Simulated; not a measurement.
Crystal: TlCl.

```
Tl Cl
1.0
     3.83400    0.00000    0.00000
     0.00000    3.83400    0.00000
     0.00000    0.00000    3.83400
Tl Cl
1 1
Direct
  0.00000 0.00000 0.00000
  0.50000 0.50000 0.50000
```

* Program: an electronic-structure code
* Task: relaxation of cell and atoms
* Functional: revPBE
* Potentials or basis: built-in PAW
* Cutoff: 420 eV (not typed: the program's choice for these potentials)
* k mesh: 7 × 7 × 7
* Occupations: fermi-dirac, width 0.05 eV
* Spin: no spin polarisation

At the start: volume 28.18 Å³/atom.

Task: Where does the relaxation end?

Result: It ends after 5 steps and the volume is 32.03 Å³/atom (+13.7 %); space group Pm-3m (No. 221, to 0.05 Å).

Step by step:
| step | energy change (eV) | largest force (eV/Å) | volume (Å³) |
| --- | --- | --- | --- |
| 1 | 0.0000 | 0.0000 | 56.36 |
| 2 | -0.0491 | 0.0000 | 60.37 |
| 3 | -0.0609 | 0.0000 | 63.29 |
| 4 | -0.0614 | 0.0000 | 64.07 |
| 5 | -0.0623 | 0.0000 | 64.07 |

Final structure:
```yaml
crystal:
  lattice:
    - [4.00143, 0.00000, 0.00000]
    - [0.00000, 4.00143, 0.00000]
    - [0.00000, 0.00000, 4.00143]
  atoms:
    - { symbol: Tl, position: [0.00000, 0.00000, 0.00000] }
    - { symbol: Cl, position: [0.50000, 0.50000, 0.50000] }
```

Caveat: the plane-wave basis is chosen anew once the cell has moved, so the energies of steps on either side of that aren't comparable; the volume moved by +14 % from the deposited cell, more than functionals usually miss; the PAW data sets come from PBE, with cores solved anew for the run's functional, which leaves a small shift of forces and pressure.

Time and hardware: the revPBE cell relaxation behind this (2 atoms in its input) needed 7.3 s (wall time) on 2 threads of Intel Xeon at 2.5 GHz (Skylake/Cascade Lake), with a peak memory of 0.34 GiB. Command: `dft run input.yaml --threads 2 --pin off --max-ram 5632MiB --backend cpu --events-out ev --progress --plain --runs-dir out`. The host was shared, so the time is rough. The program was a development build.
